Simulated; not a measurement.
# Debugging a calculation of SnAu

Someone meant to compute SnAu with r2SCAN, plane waves and PAW and wrote this input.

```yaml
crystal:
  lattice:
    - [4.3139984447, 0.0, 0.0]
    - [-2.1569992223, 3.736032245, 0.0]
    - [0.0, 0.0, 5.512]
  atoms:
    - { symbol: Sn, position: [0.3333333333, 0.6666666667, 0.25] }
    - { symbol: Sn, position: [0.6666666667, 0.3333333333, 0.75] }
    - { symbol: Au, position: [0.0, 0.0, 0.0] }
    - { symbol: Au, position: [0.0, 0.0, 0.5], spin: 2.0 }
basis:
  ecutwfc: 500
kpoints:
  mp_grid: { grid: [12, 12, 8] }
hamiltonian:
  xc: r2scan
scf:
  occupations: { method: gaussian, width: 0.1 }
output:
  forces: true
  stress: true
  eigenvalues: true
  populations: true
magnetization:
  spin_polarized: false
```

Command:

```bash
dft run input.yaml --threads 1 --pin off --max-ram 2560MiB --backend cpu --events-out ev --progress --plain --runs-dir out
```

The program printed:

```text
Error: inconsistent input (magnetization.spin_polarized): false but per-atom `spin:`, `per_species`, `initial_magnetization`, `magnetic_field`, or `spin_locking` is set
```

Question: Why did this happen?

Answer: The fault is starting moments without spin polarisation. Moments need two spin channels. The cure is the moments removed, as this run is meant to be without spin (a magnetic crystal would need spin polarisation switched on instead).

Mended input, as a difference:

```diff
 crystal:
   atoms:
-    - { symbol: Au, position: [0.0, 0.0, 0.5], spin: 2.0 }
+    - { symbol: Au, position: [0.0, 0.0, 0.5] }
-magnetization:
-  spin_polarized: false
```

With the mended input the run converges and gives no gap, a pressure of 3.44 GPa.

The mended run took 43 s on 1 thread of Intel(R) Xeon(R) Platinum 8259CL CPU @ 2.50GHz (Skylake/Cascade Lake), with other jobs on the host, peak memory 0.79 GiB.